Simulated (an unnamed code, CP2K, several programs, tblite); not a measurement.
Energy against volume for Na2Te (started from an entry of an open crystallographic database), at fixed shape and fractional coordinates, computed by several methods (PBE and r2SCAN, where shown, with plane waves in the unnamed code); the cell shown is that of r2SCAN. It is cubic, Fm-3m (No. 225); a = 7.278 Å in the conventional setting, 32.13 Å³ an atom. Na has 4 Te at 3.15 Å; Te has 8 Na at 3.15 Å. (Simulation; spin polarisation is off.) Energies count from each curve's lowest point; fits are third-order Birch-Murnaghan.

```cif
data_structure
_symmetry_space_group_name_H-M 'Fm-3m'
_symmetry_Int_Tables_number 225
_cell_length_a 7.2782
_cell_length_b 7.2782
_cell_length_c 7.2782
_cell_angle_alpha 90.000
_cell_angle_beta 90.000
_cell_angle_gamma 90.000
_cell_volume 385.53
loop_
_atom_site_label
_atom_site_type_symbol
_atom_site_symmetry_multiplicity
_atom_site_Wyckoff_symbol
_atom_site_fract_x
_atom_site_fract_y
_atom_site_fract_z
_atom_site_occupancy
Na1 Na 8 c 0.25000 0.75000 0.75000 1
Te1 Te 4 a 0.00000 0.00000 0.00000 1
```

light PBE (260 eV, its own mesh), on the shape of the cell shown:
```tsv
V (Å³/atom)	E (meV/atom)
29.558	67.07
30.843	9.27
32.128	0.31
33.413	13.19
34.698	49.48
35.983	0.00
```
The points scatter about a smooth fit, as a low cutoff and a light mesh can make them, so no fit is quoted.

PBE/SZV (CP2K), on the shape of the cell shown:
```
V (Å³/atom)  E (meV/atom)
     28.273         32.91
     30.200          8.20
     32.128          0.00
     34.056         19.17
     35.983         36.77
```
The points scatter about a smooth fit, so no fit is quoted.

PBE/DZVP (CP2K), on the shape of the cell shown:
```
V (Å³/atom)  E (meV/atom)
     28.273         55.03
     30.200         18.79
     32.128          0.00
     34.056         10.98
     35.983         20.01
```
The points scatter about a smooth fit, so no fit is quoted.

r2SCAN, on the shape of its own relaxed cell:

| V (Å³/atom) | E (meV/atom) |
| --- | --- |
| 30.200 | 8.39 |
| 31.164 | 2.00 |
| 32.128 | 0.00 |
| 33.092 | 1.74 |
| 34.056 | 6.67 |

V₀ = 32.14 Å³ an atom and B₀ = 21 GPa.

GFN1-xTB (tblite), on the shape of the cell shown, as a cluster of 96 atoms at the zone centre:
```tsv
V (Å³/atom)	E (meV/atom)
28.273	3.08
30.200	0.00
32.128	16.79
34.056	48.30
35.983	90.73
```
V₀ = 29.48 Å³ an atom and B₀ = 28 GPa.

Wall time of the runs, where recorded: PBE single point in the unnamed code (6 runs, 3 atoms), 0.29 to 0.4 s each on 2 threads; r2SCAN single point in the unnamed code (5 runs, 3 atoms), 2.3 to 2.4 s each on 2 threads. They ran on Arm Neoverse V2. The hosts were shared, and the unnamed code was a development build.
